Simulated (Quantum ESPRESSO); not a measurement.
## ScBi: equation of state with PBE

ScBi:

```xyz
2
Lattice="0.0000 3.0121 3.0121 3.0121 0.0000 3.0121 3.0121 3.0121 0.0000" Properties=species:S:1:pos:R:3 pbc="T T T"
Bi    0.0000    0.0000    0.0000
Sc    3.0121    3.0121    3.0121
```

The cell comes from a database or a generator and needn't be the stable form of this composition.

```
Program             : Quantum ESPRESSO 7.5
Task                : equation of state
Functional          : PBE
Potentials or basis : SSSP 1.3 efficiency PBE
Cutoff              : 816 eV
Density cutoff      : 5987 eV
k mesh              : 8 × 8 × 8
Occupations         : fermi-dirac, width 0.05 eV
Spin                : no spin polarisation
Mixing beta         : 0.5
Most SCF iterations : 120
SCF threshold       : 4e-10 Ry
```

```json
{
 "Equilibrium volume": "27.42 Å³/atom",
 "Bulk modulus": "58 GPa",
 "Pressure derivative of the bulk modulus": "4.2"
}
```

Energy against volume, from the lowest point:
| volume (Å³/atom) | energy (meV/atom) |
| --- | --- |
| 25.688 | 22.21 |
| 26.235 | 10.00 |
| 26.781 | 2.76 |
| 27.328 | 0.00 |
| 27.875 | 1.28 |
| 28.421 | 6.18 |
| 28.968 | 14.39 |

All runs of the series together: 4.2 min on 1 thread of Arm Neoverse V1 (shared host).
